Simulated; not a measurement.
Relaxed (110) slab cut from Ge$_{2}$Pt (space group Pnnm (No. 58)); the slab's formula is Ge2Pt, its outer planes Ge (top) and Ge (bottom):

```
CELL_PARAMETERS angstrom
2.99810 0.00000 0.00000
0.00000 8.56030 0.00000
0.00000 0.00000 26.71543
ATOMIC_POSITIONS crystal
Ge 0.50000 0.02219 0.27031
Ge 0.50000 0.73134 0.31491
Ge 0.00000 0.23523 0.33350
Pt 0.00000 0.52144 0.36538
Pt 0.50000 0.00600 0.37000
Ge 0.00000 0.79293 0.40503
Ge 0.50000 0.43521 0.43821
Ge 0.50000 0.14103 0.45326
Ge 0.00000 0.78118 0.49761
Pt 0.00000 0.06250 0.52706
Pt 0.50000 0.55699 0.52515
Ge 0.00000 0.33797 0.56115
Ge 0.50000 0.97950 0.60048
Ge 0.50000 0.68254 0.61155
Ge 0.00000 0.33162 0.65595
Pt 0.00000 0.61201 0.68171
Pt 0.50000 0.10678 0.68437
Ge 0.00000 0.88432 0.71191
```

All numbers below come from an electronic-structure code, DFT PBE, scalar-relativistic, plane waves, PAW. Cutoff 420 eV; k points 12×4×1 on the computed 18-atom cell (Γ-centred); Gaussian smearing, width 0.10 eV; no spin polarisation. The cell repeats along c with a dipole correction in the vacuum.

The potential is the smooth part; its values at the atoms depend on the PAW datasets.

Task: How does the plane-averaged electrostatic potential energy of an electron run along c, counted from the Fermi level?

Result:
| z (Å) | V (eV) |
| --- | --- |
| 2.37 | 4.35 |
| 2.67 | 4.35 |
| 2.97 | 4.35 |
| 3.27 | 4.35 |
| 3.56 | 4.35 |
| 3.86 | 4.35 |
| 4.16 | 4.35 |
| 4.45 | 4.34 |
| 4.75 | 4.33 |
| 5.05 | 4.30 |
| 5.34 | 4.25 |
| 5.64 | 4.12 |
| 5.94 | 3.83 |
| 6.23 | 3.19 |
| 6.53 | 1.77 |
| 6.83 | 0.14 |
| 7.12 | -1.09 |
| 7.42 | -1.71 |
| 7.72 | -2.35 |
| 8.01 | -3.14 |
| 8.31 | -4.65 |
| 8.61 | -6.00 |
| 8.91 | -7.19 |
| 9.20 | -9.68 |
| 9.50 | -12.45 |
| 9.80 | -13.28 |
| 10.09 | -11.99 |
| 10.39 | -8.64 |
| 10.69 | -5.21 |
| 10.98 | -4.55 |
| 11.28 | -5.32 |
| 11.58 | -6.13 |
| 11.87 | -6.16 |
| 12.17 | -5.34 |
| 12.47 | -3.95 |
| 12.76 | -3.27 |
| 13.06 | -3.85 |
| 13.36 | -7.25 |
| 13.65 | -11.69 |
| 13.95 | -13.90 |
| 14.25 | -13.12 |
| 14.55 | -10.03 |
| 14.84 | -5.90 |
| 15.14 | -3.95 |
| 15.44 | -4.30 |
| 15.73 | -5.38 |
| 16.03 | -6.12 |
| 16.33 | -6.02 |
| 16.62 | -4.89 |
| 16.92 | -3.82 |
| 17.22 | -3.86 |
| 17.51 | -6.79 |
| 17.81 | -11.46 |
| 18.11 | -14.38 |
| 18.40 | -14.20 |
| 18.70 | -10.93 |
| 19.00 | -5.88 |
| 19.29 | -1.93 |
| 19.59 | 0.57 |
| 19.89 | 2.58 |
| 20.18 | 3.65 |
| 20.48 | 4.13 |
| 20.78 | 4.34 |
| 21.08 | 4.44 |
| 21.37 | 4.49 |
| 21.67 | 4.51 |
| 21.97 | 4.52 |
| 22.26 | 4.52 |
| 22.56 | 4.53 |
| 22.86 | 4.53 |
| 23.15 | 4.53 |
| 23.45 | 4.53 |
| 23.75 | 4.53 |

The vacuum level lies 4.53 eV (top face) and 4.35 eV (bottom face) above the Fermi level.

Spin-orbit coupling is left out, which matters for the bands of heavy elements.

Cost: 1 run of about 17 core-minutes, on AMD EPYC 9R45 (Zen 5) (shared hosts).